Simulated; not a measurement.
## Sr3SnO under changes of volume

One of the cells (26.844 Å³/atom); the others are scaled copies at fixed shape and fractional positions:

```
CELL_PARAMETERS angstrom
5.12000 0.00000 0.00000
0.00000 5.12000 0.00000
0.00000 0.00000 5.12000
ATOMIC_POSITIONS crystal
Sn 0.00000 0.00000 0.00000
Sr 0.50000 0.50000 0.00000
Sr 0.50000 0.00000 0.50000
Sr 0.00000 0.50000 0.50000
O 0.50000 0.50000 0.50000
```

- Program: an electronic-structure code
- Functional: LDA
- Potentials or basis: built-in PAW
- Cutoff: 420 eV (not typed: the program's choice for these potentials)
- k mesh: 5 × 5 × 5
- Occupations: fermi-dirac, width 0.05 eV
- Spin: no spin polarisation

```tsv
volume (Å³/atom)	energy over the lowest point (meV/atom)	pressure (GPa)
25.233	0.00	0.3
25.770	?	?
26.307	5.63	-1.9
26.844	13.36	-2.7
27.380	23.89	-3.5
27.917	36.98	-4.2
28.454	52.26	-4.9
```

Task: What does the run at 25.770 Å³/atom give?

Result: Energy over the lowest point 1.08 meV/atom; pressure -0.9 GPa.

Worked out: A Birch-Murnaghan fit of order 3 (a polynomial in V^(-2/3)) to the other rows has its minimum at 25.35 Å³/atom with B0 = V·E''(V) = 55 GPa and B' = 4.4. It gives 1.04 meV/atom at 25.770 Å³/atom, against the run's 1.08, and -dE/dV = -0.9 GPa, against -0.9.

Energies are extrapolated to zero smearing.

Caveats: the PAW data sets come from PBE, with cores solved anew for the run's functional, which leaves a small shift of forces and pressure.

Time and hardware: 7 timed runs behind this (LDA single point; inputs of 5 atoms) needed 1.2 to 1.6 s of wall time each (median 1.3 s), on 2 threads of AMD EPYC 7B13 (Zen 3). Launch command: `dft run input.yaml --threads 2 --pin off --max-ram 5120MiB --backend cpu --events-out ev --progress --plain --runs-dir out`. The hosts were shared with other jobs. The program was a development build.
